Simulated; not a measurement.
**Bands of GdMg**

```xyz
2
Lattice="3.8306 0.0000 0.0000 0.0000 3.8306 0.0000 0.0000 0.0000 3.8306" Properties=species:S:1:pos:R:3 pbc="T T T"
Gd    1.9153    1.9153    1.9153
Mg    0.0000    0.0000    0.0000
```

Atom numbers follow the list: Gd1, Mg2.

Structure from Materials Project entry mp-2636 (possibly hypothetical), not relaxed further.

Where the f shell is localised, expect the real compound to differ from this run without U.

The magnetic state is the one reached from the start moments; no search over orders was made, so it needn't be the ground state.

Spin–orbit coupling is left out, though it moves levels of the heavy atoms by tenths of an eV or more.

Level of theory: DFT, r2SCAN, all-electron LAPW, scalar-relativistic.

Settings: a Γ-centred 11×11×11 k mesh, Fermi–Dirac smearing of 0.05 eV, basis error target 0.5 meV/atom, spin-polarised from start moments Gd1 7 μB, ending with a cell moment of 7.94 μB.

Points in fractions of the reciprocal vectors of this cell: Γ (0, 0, 0), X (0, 0.5, 0), M (0.5, 0.5, 0), R (0.5, 0.5, 0.5). The path joins them by straight lines in the order Γ–X–M–Γ–R–X–R–M; legs that retrace an earlier one aren't tabulated. Energies are in eV from the Fermi level.

Question: List the spin-down levels at Γ between -5 and 1 eV.

Answer: 0.67 (×2).

Question: List the spin-up levels at Γ between -5 and 1 eV.

Answer: -1.01 (×2).

Question: List the spin-down levels at X between -5 and 1 eV.

Answer: -2.51, -2.47.

Question: What is the band gap?

Answer: none: bands cross the Fermi level, a metal.

The run behind this (2 atoms in its input) took 31 s of wall time on one thread (processor not recorded). The program was a development build.
